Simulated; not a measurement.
Crystal: MoPt.

```xyz
4
Lattice="4.4766 0.0000 0.0000 0.0000 2.7337 0.0000 0.0000 0.0000 4.9584" Properties=species:S:1:pos:R:3 pbc="T T T"
Pt    3.3575    1.3669    1.6723
Pt    1.1192    1.3669    3.2861
Mo    3.3575    0.0000    4.1564
Mo    1.1192    0.0000    0.8020
```

The cell comes from a database or a generator and needn't be the stable form of this composition.

Base run:

```yaml
Program: an electronic-structure code
Functional: r2SCAN
Potentials_or_basis: all-electron LAPW, scalar-relativistic
Cutoff: 259 eV
Density_cutoff: 1037 eV
Basis_error_allowed: 0.002 eV/atom
k_mesh: 6 × 10 × 6
Occupations: fermi-dirac, width 0.05 eV
Spin: no spin polarisation
```

Its results: pressure -0.8 GPa; largest force 0.065 eV/Å.

Problem. The run is repeated on the same cell with these changes: functional from r2SCAN to LDA. What comes out?

Solution. Pressure -10.7 GPa; largest force 0.177 eV/Å.

Not every run made on this cell is shown here.

Wall-clock times with 4 atoms in the input: LDA band structure, 1.8 min; r2SCAN band structure, 2 min. They ran on 2 threads of Arm Neoverse V2. This isn't a like-for-like benchmark. The hosts were shared, and the program was a development build.
